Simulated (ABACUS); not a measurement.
## SmS: equation of state with PBE

Crystal: SmS.

```
Sm S
1.0
     0.00000    2.94000    2.94000
     2.94000    0.00000    2.94000
     2.94000    2.94000    0.00000
Sm S
1 1
Direct
  0.50000 0.50000 0.50000
  0.00000 0.00000 0.00000
```

```json
{"Program": "ABACUS 3.10.1", "Task": "equation of state", "Functional": "PBE", "Potentials or basis": "PseudoDojo NC SR 0.4.1 PBE standard, lanthanides 3+ (f in core)", "Cutoff": "776 eV", "Density cutoff": "3102 eV", "Basis": "plane waves", "k mesh": "8 × 8 × 8", "Occupations": "fermi-dirac, width 0.05 eV", "Spin": "collinear spin, ferromagnetic start", "Starting moments": "[1.0, 1.0] μB", "Radial cutoff of the potentials (pseudo_rcut)": "10 bohr", "SCF threshold on the density": "1e-08", "Max SCF steps": "100", "Eigensolver": "dav", "Mixing": "broyden", "Mixing share": "0.4", "Symmetry key": "1"}
```

* Equilibrium volume: outside the volumes run

Energy against volume, from the lowest point:
| volume (Å³/atom) | energy (meV/atom) |
| --- | --- |
| 23.887 | 0.00 |
| 24.396 | 16.56 |
| 24.904 | 37.31 |
| 25.412 | 61.75 |
| 25.920 | 89.44 |
| 26.429 | 119.98 |
| 26.937 | 152.99 |

All runs of the series together: 36 s on 4 threads of AMD EPYC 9R45 96-Core Processor (Zen 5), with other jobs on the host.

Caveat: the local potential of these files has a noisy tail that shifts the pressure, which isn't listed; the magnetic or orbital state may not be the lowest; all typed moments are zero, and the program then starts from 1 μB on every atom; the noisy tail tilts energy against volume too. The state reached can hang on the start; a lower one may exist.
